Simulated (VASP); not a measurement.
Runs of VASP 6.6.1 on Ga2Pt. The structure is cubic, space group Fm-3m (No. 225). Conventional cell: a = 5.919 Å, b = 5.919 Å, c = 5.919 Å, α = 90.00°, β = 90.00°, γ = 90.00°. Ga (site symmetry -43m) is surrounded by 4 Pt at 2.56 Å. Pt (site symmetry m-3m) is surrounded by 8 Ga at 2.56 Å. 

| task | cell | cutoff (eV) | smearing | gap on the mesh (eV) | pressure (GPa) | relaxed volume (Å³/atom) |
| --- | --- | --- | --- | --- | --- | --- |
| single point | Fm-3m, 17.28 Å³/atom | 520 | gaussian 0.1 eV | none | 0.1 | - |
| relaxation of cell and atoms | relaxed | 600 | gaussian 0.1 eV | none | 0.0 | (a) |
| relaxation of cell and atoms | relaxed from: cell and atoms relaxed tightly for response | 600 | fermi-dirac 0.15 eV | none | 0.0 | 17.33 |
| single point | cell and atoms relaxed tightly for response | 520 | fermi-dirac 0.15 eV | none | 0.1 | - |

Alike in all rows: level PBEsol; potentials or basis VASP PAW PBE potentials, release 64 (Ga_d, Pt); no spin polarisation; k mesh 12 × 12 × 12.

Problem. Fill in the values left out.

Solution. (a) 17.29.

Caveats: the PAW data sets were made with another functional, which shifts forces and pressure a little.

A k mesh can miss the band edges, and the runs leave out spin-orbit coupling on Ga, Pt.

A gap of «none» marks a metal or a gap under the smearing width.

Wall-clock times with 3 atoms in the input: PBEsol single point (2 runs), 47 to 48 s each; PBEsol cell relaxation (2 runs), 3.5 to 4.5 min each. They ran on one MPI rank of Intel Xeon Platinum 8375C (Ice Lake). Launch command: `mpirun -np 1 vasp_std > vasp.out`. The times give a sense of scale, and aren't a controlled comparison. The hosts were shared, so the times are rough.
